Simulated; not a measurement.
# Cd2SnO4: the band gap up the ladder of functionals

The task here is to estimate one member of a computed series from the others.

Code: an electronic-structure code. PAW datasets, plane waves. (Simulation; spin polarisation is off.)

### The system as given

The cell was relaxed beforehand with r2SCAN.

Space group Fd-3m (No. 227), cubic; a = 9.192 Å in the conventional setting, 13.87 Å³ an atom. Cd has 6 O at 2.31 Å; Sn has 4 O at 1.98 Å; O has 1 Sn at 1.98 Å and 3 Cd at 2.31 Å.

As a file:

```
Cd Sn O
1.0
     0.00000    4.59602    4.59602
     4.59602    0.00000    4.59602
     4.59602    4.59602    0.00000
Cd Sn O
4 2 8
Direct
  0.12500 0.62500 0.62500
  0.62500 0.12500 0.62500
  0.62500 0.62500 0.12500
  0.62500 0.62500 0.62500
  0.00000 0.00000 0.00000
  0.25000 0.25000 0.25000
  0.37263 0.87579 0.87579
  0.87579 0.37263 0.87579
  0.87579 0.87579 0.37263
  0.87579 0.87579 0.87579
  0.87737 0.37421 0.37421
  0.37421 0.87737 0.37421
  0.37421 0.37421 0.87737
  0.37421 0.37421 0.37421
```

Set-up of the first run:

The input, input.yaml:

```yaml
crystal:
  lattice:
    - [0.0, 4.5960238458, 4.5960238458]
    - [4.5960238458, 0.0, 4.5960238458]
    - [4.5960238458, 4.5960238458, 0.0]
  atoms:
    - { symbol: Cd, position: [0.125, 0.625, 0.625] }
    - { symbol: Cd, position: [0.625, 0.125, 0.625] }
    - { symbol: Cd, position: [0.625, 0.625, 0.125] }
    - { symbol: Cd, position: [0.625, 0.625, 0.625] }
    - { symbol: Sn, position: [0.0, 0.0, 0.0] }
    - { symbol: Sn, position: [0.25, 0.25, 0.25] }
    - { symbol: O, position: [0.3726305562, 0.8757898146, 0.8757898146] }
    - { symbol: O, position: [0.8757898146, 0.3726305562, 0.8757898146] }
    - { symbol: O, position: [0.8757898146, 0.8757898146, 0.3726305562] }
    - { symbol: O, position: [0.8757898146, 0.8757898146, 0.8757898146] }
    - { symbol: O, position: [0.8773694438, 0.3742101854, 0.3742101854] }
    - { symbol: O, position: [0.3742101854, 0.8773694438, 0.3742101854] }
    - { symbol: O, position: [0.3742101854, 0.3742101854, 0.8773694438] }
    - { symbol: O, position: [0.3742101854, 0.3742101854, 0.3742101854] }
kpoints:
  mp_grid: { grid: [6, 6, 6] }
  band_path:
    path:
      - [[0.0, 0.0, 0.0], [0.5, 9.215635393695e-35, 0.5], [0.625, 0.25, 0.625]]
      - [[0.375, 0.375, 0.75], [0.0, 0.0, 0.0], [0.5, 0.5, 0.5], [0.5, 0.25, 0.75], [0.5, 9.215635393695e-35, 0.5]]
    npoints: 10
hamiltonian:
  xc: pbe
scf:
  occupations: { method: fermi_dirac, width: 0.02 }
  n_extra_bands: 7
output:
  forces: true
  stress: true
  eigenvalues: true
  write_density: true
  write_potential: true
  elf: true
  volumetric_format: npy
```

Among the steps run: PBE bands along the symmetry lines; r2SCAN at the same geometry; Single point with HSE06; PBE+SOC; PBE0 at the same geometry.

One of the session's tables, all rows but one given; the rest of the session is left out.

```
  level  gap (eV)
    PBE      0.29
 r2SCAN      0.81
  HSE06      1.80
PBE+SOC      0.29
   PBE0         ?
```

**Question.** Estimate the row for PBE0.

The run gave: gap (eV): 2.48. In the column «gap (eV)» it is the highest.

Meshes: PBE 6×6×6, r2SCAN 6×6×6, HSE06 4×4×4, PBE+SOC 6×6×6, PBE0 4×4×4

PBE reaches 16 % of the HSE06 value, and r2SCAN 45 %. PBE0 lies 0.69 eV above HSE06, which differs from it by screening the long-range exchange.

To keep in mind: Warnings in the runs' records: stress exchange threshold loose, stress scf threshold loose.

Time and hardware: 5 timed runs behind this (inputs of 14 atoms) took 7.7 s to 1.8 min of wall time each (median 8.8 s), on one NVIDIA H100 GPU, with 2 threads of AMD EPYC 7R13 (Zen 3). Of these: r2SCAN single point, 8.2 s; PBE band structure, 8.8 s; PBE0 single point, 1.7 min; HSE06 single point, 1.8 min. Each time covers all that its run computed. The hosts were shared, so the times are rough. The program was a development build.
